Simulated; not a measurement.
Input and command of a plane-wave DFT calculation:

```yaml
crystal:
  lattice:
    - [3.2024995627, 0.0, 0.0]
    - [0.0, 3.2024995627, 0.0]
    - [0.0, 0.0, 25.4948902235]
  atoms:
    - { symbol: Si, position: [0.0, 0.0, 0.3334001412] }
    - { symbol: W, position: [0.5, 0.5, 0.3841362679] }
    - { symbol: Si, position: [0.0, 0.0, 0.4348723945] }
    - { symbol: Si, position: [0.5, 0.5, 0.4844341096] }
    - { symbol: W, position: [0.0, 0.0, 0.534859118] }
    - { symbol: Si, position: [0.5, 0.5, 0.5841633353] }
    - { symbol: Co, position: [0.75, 0.75, 0.666532782], spin: 3.0 }
basis:
  ecutwfc: 420
kpoints:
  mp_grid: { grid: [9, 9, 1] }
hamiltonian:
  xc: pbesol
scf:
  occupations: { method: gaussian, width: 0.1 }
output:
  forces: true
  eigenvalues: true
  populations: true
  write_density: true
  write_potential: true
  elf: true
  volumetric_format: npy
magnetization:
  spin_polarized: true
relax:
  adjacent_minimum: "off"
  f_tol: 0.02
  max_steps: 25
  constraints: [{ sites: [0, 1, 2, 3, 4, 5] }, { site: 6, fix: xy }]
efield:
  axis: 3
  dipole_correction: true
  ramp_width: 0.04
```

```bash
dft run input.yaml --threads 1 --pin off --max-ram 2560MiB --backend cpu --events-out ev --progress --plain --runs-dir out
```

Processor: AMD EPYC 7R43 64-Core Processor (Zen 3), 1 thread, on a host shared with other jobs.

Task: Estimate time, memory and problem size.

Result: About 5.7 min on 1 thread of AMD EPYC 7R43 64-Core Processor (Zen 3), on a shared host, peak memory 0.8 GiB. It solves 39 bands at 25 k points (the mesh reduced by the symmetry that the task leaves, which can be less than the crystal's) with about 5133 plane waves, in 41 SCF iterations over 5 ionic steps.
